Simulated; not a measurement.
Method: DFT PBE, scalar-relativistic, plane waves, PAW. All cells share a 420 eV cutoff and Γ-centred k meshes spaced at most 0.3 Å⁻¹ (0.19 for metals, 2π included).

These are static lattice energies at zero pressure. The comparison covers the computed candidates alone. The k mesh leaves about 4 meV/atom of noise in metals. No run is spin-polarised.

5 distinct structures were compared, and only named types are asked about.

(1) Which is lower for P2Pd, the fluorite or the beta-cristobalite structure, and by how much?

## Answers

(1) The fluorite structure, by 1073 meV/atom. It takes 16.8 Å³/atom against 46.6.

Time and hardware: 7 of the runs behind this (PBE cell relaxation) took 4.3 s to 6.9 min of wall time each (median 80 s), on 1 to 2 threads of various Arm Neoverse and Intel Xeon processors (where recorded). Some shared hosts; development build.
